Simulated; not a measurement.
# CdTe (F-43m), an elastic constant from a strain scan

Level of theory: DFT PBE, scalar-relativistic, plane waves, PAW. Cutoff 420 eV, Γ-centred 10×10×10 k-points, Gaussian smearing of 0.05 eV. No spin polarisation. Energies are free energies at this smearing, counted from the undisturbed cell; pressure is positive in compression.

Reference structure (relaxed at this level):

```
CELL_PARAMETERS angstrom
0.00000 3.30869 3.30869
3.30869 0.00000 3.30869
3.30869 3.30869 0.00000
ATOMIC_POSITIONS crystal
Cd 0.00000 0.00000 0.00000
Te 0.75000 0.75000 0.75000
```

The cell is strained by ε times the Voigt pattern (0, 0, 0, 1, 0, 0) (xx, yy, zz, yz, xz, xy; engineering shear) with fractional coordinates fixed. The cell holds 2 atoms in V0 = 72.44 Å³. The stress column is τ = (1/V0) dE/dε, got from the stress tensor σ (compression positive) at each point as −det(1 + εP) σ : P(1 + εP)⁻¹, with P the pattern as a tensor.

| ε | ΔE (meV/atom) | τ (GPa) |
| --- | --- | --- |
| -0.0350 | 4.317 | -1.093 |
| -0.0300 | 3.171 | -0.936 |
| -0.0250 | 2.201 | -0.779 |
| -0.0200 | 1.409 | -0.623 |
| -0.0150 | 0.792 | -0.467 |
| -0.0100 | 0.353 | -0.311 |
| -0.0050 | 0.088 | -0.156 |
| 0.0000 | 0.000 | 0.000 |
| 0.0050 | 0.088 | 0.156 |
| 0.0100 | 0.353 | 0.311 |
| 0.0150 | 0.792 | 0.467 |
| 0.0200 | 1.409 | 0.623 |
| 0.0250 | 2.201 | 0.779 |
| 0.0300 | 3.171 | 0.936 |
| 0.0350 | 4.317 | 1.093 |
| 0.0400 | ? | ? |

**Question.** Which combination of elastic constants does this scan measure, and how large is it?

**Answer.** For small ε, τ = τ0 + Kε with K = pᵀCp, which for this pattern is C44 in the cubic axes. The parabola through τ at ε = -0.0050, 0 and 0.0050 has slope K = 31 GPa at zero. The energies per cell, E = NΔE, of the wider pair ε = ±0.0300 give K = 2[E(ε₊)/ε₊ − E(ε₋)/ε₋]/[(ε₊ − ε₋)V0] = 31 GPa, in agreement. These are clamped-ion values.

**Question.** Predict the withheld row at ε = 0.0400 from the harmonic law, and compare.

**Answer.** ΔE = V0(τ0 ε + Kε²/2)/N = 5.627 meV/atom and τ = 1.24 GPa. The calculation gives 5.642 meV/atom and 1.25 GPa, a miss of 0.3 % of the harmonic energy, so the harmonic law still holds here.

Forces appear on the atoms along this scan, and letting them relax would lower the energy and soften the response.

Cost: 9 of the runs behind this (PBE single point; inputs of 2 atoms) needed 10 to 41 s of wall time each (median 30 s), on one thread of Intel Xeon Platinum 8175M (Skylake/Cascade Lake). Launch command: `dft run input.yaml --threads 1 --pin off --max-ram 2560MiB --backend cpu --events-out ev --progress --plain --runs-dir out`. The hosts were shared, and the program was a development build.
